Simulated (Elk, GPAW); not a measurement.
Equation of state of RhIn under LDA

```cif
data_structure
_symmetry_space_group_name_H-M 'Pm-3m'
_symmetry_Int_Tables_number 221
_cell_length_a 3.1960
_cell_length_b 3.1960
_cell_length_c 3.1960
_cell_angle_alpha 90.000
_cell_angle_beta 90.000
_cell_angle_gamma 90.000
_cell_volume 32.65
loop_
_atom_site_label
_atom_site_type_symbol
_atom_site_symmetry_multiplicity
_atom_site_Wyckoff_symbol
_atom_site_fract_x
_atom_site_fract_y
_atom_site_fract_z
_atom_site_occupancy
In1 In 1 b 0.50000 0.50000 0.50000 1
Rh1 Rh 1 a 0.00000 0.00000 0.00000 1
```

The cell was scaled at fixed shape and fractions and run with GPAW, the program's PAW data sets (release 1.2.1) made for this functional, cutoff 600 eV; LDA, k mesh 8 × 8 × 8 on the cell of 2 atoms, fermi-dirac occupations of 0.05 eV, no spin polarisation, no spin-orbit coupling. Energies are those that the program minimises, any entropy of the smearing included. For a metal such a mesh isn't converged to the digits shown.

| V (Å³/atom) | energy over the lowest row (meV/atom) |
| --- | --- |
| 15.3433 | 9.12 |
| 15.6697 | 0.35 |
| 15.9962 | 0.00 |
| 16.3226 | 7.07 |
| 16.6491 | 20.66 |
| 16.9755 | ? |
| 17.3020 | 64.39 |

Question: Fit the third-order Birch-Murnaghan form, give V0, B0 and B′, and predict the energy left open.

Answer: With y = (V0/V)^(2/3), E = E0 + (9 V0 B0/16) [(y - 1)³ B′ + (y - 1)² (6 - 4y)]. Least squares through the rows shown give V0 = 15.8457 Å³/atom, E0 = -0.82 meV, B0 = 187.1 GPa (1 eV/Å³ = 160.218 GPa) and B′ = 5.17, with a largest miss of 0.02 meV. At V = 16.9755 the form with these constants gives 40.00 meV; the run gave 39.99 meV an atom. Other set-ups at this level, from all their volumes (Å³/atom, GPa): Elk, all-electron APW+lo, large basis: V0 15.785, B0 189.1.

Wall time of the runs with 2 atoms in the input: LDA equation of state in GPAW, 92 s on one thread. They ran on Arm Neoverse V2. The hosts were shared, so the times are rough.
